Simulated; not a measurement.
## ScAl (Pm-3m), two-dimensional strain map

All numbers below come from DFT LDA, scalar-relativistic, plane waves, PAW. Cutoff 420 eV, Γ-centred 14×14×14 k-points, Gaussian smearing of 0.15 eV. No spin polarisation. Energies are free energies at this smearing, counted from the undisturbed cell; pressure is positive in compression.

The starting cell (as given, not relaxed at this level; it stands at -4.4 GPa, and it needn't be the usual structure):

```
CELL_PARAMETERS angstrom
3.37035 0.00000 0.00000
0.00000 3.37035 0.00000
0.00000 0.00000 3.37035
ATOMIC_POSITIONS crystal
Sc 0.50000 0.50000 0.50000
Al 0.00000 0.00000 0.00000
```

The cell is strained by p along both x and y and by q along z, fractional coordinates fixed. Points are written (p, q).

p was sampled at -0.030, -0.015, 0.000, 0.015, 0.030 and q at -0.030, -0.015, 0.000, 0.015, 0.030.

Q: Where on the computed points is the energy highest, and how high?

A: At (0.030, 0.030): 78.2 meV/atom.

Q: Away from (0, 0), which computed point is lowest?

A: (-0.015, -0.030): -14.7 meV/atom.

The map, in meV/atom:

| p \ q | -0.030 | -0.015 | 0.000 | 0.015 | 0.030 |
| --- | --- | --- | --- | --- | --- |
| -0.030 | -8.9 | -12.9 | -14.1 | -12.9 | -9.5 |
| -0.015 | -14.7 | -14.4 | -11.5 | -6.3 | 0.9 |
| 0.000 | -10.8 | -6.7 | 0.0 | 8.9 | 19.6 |
| 0.015 | 1.6 | 9.3 | 19.4 | 31.6 | 45.7 |
| 0.030 | 21.8 | 32.7 | 46.0 | 61.2 | 78.2 |

Cost: 25 runs of about 1.4 core-minutes in all, on Intel Xeon 6975P-C (Granite Rapids) (shared hosts).